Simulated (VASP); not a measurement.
Input of a VASP 6.6.1 run:

INCAR

```
SYSTEM = BaO2
ALGO = Normal
EDIFF = 1E-7
EDIFFG = -0.005
ENCUT = 520
GGA = PE
IBRION = 2
ISIF = 3
ISMEAR = 0
LASPH = .TRUE.
LCHARG = .FALSE.
LREAL = .FALSE.
LWAVE = .FALSE.
NELM = 120
NSW = 60
POTIM = 0.3
PREC = Accurate
SIGMA = 0.1
```

The input KPOINTS:

```
k-points
0
G
  10 10 10
  0 0 0
```

File POSCAR:

```
BaO2                                    
1.0
   -1.9316245611      1.9316245611      3.4889777941
    1.9316245611     -1.9316245611      3.4889777941
    1.9316245611      1.9316245611     -3.4889777941
  Ba              O             
     1     2
Direct
     0.0000000000000000    0.0000000000000000    1.0000000000000000
     0.3922814226320083    0.3922814226320083    0.0000000000000000
     0.6077185773679916    0.6077185773679916    0.0000000000000000
```

Potentials or basis: VASP PAW PBE potentials, release 64 (Ba_sv, O).

Launch:

```console
$ cat potpaw_PBE.64/Ba_sv/POTCAR potpaw_PBE.64/O/POTCAR > POTCAR
$ mpirun -np 1 vasp_std > vasp.out
```

Q: What does it give for the band gap on the k mesh?

A: 2.25 eV, direct.

Q: Estimate the space group after relaxing (to 0.05 Å).

A: I4/mmm (No. 139).

Forces in eV/Å, atoms in the order of the input:
```
Ba   0.000  0.000  0.000
O    0.000  0.000  0.005
O    0.000  0.000 -0.005
```

Caveat: spin-orbit coupling is left out, which moves the levels of the heavy elements. A k mesh can miss the band edges.

Cost: the PBE cell relaxation behind this (3 atoms in its input) took 1.9 min of wall time on one MPI rank of Intel Xeon 6975P-C (Granite Rapids). The host was shared, so the time is rough.
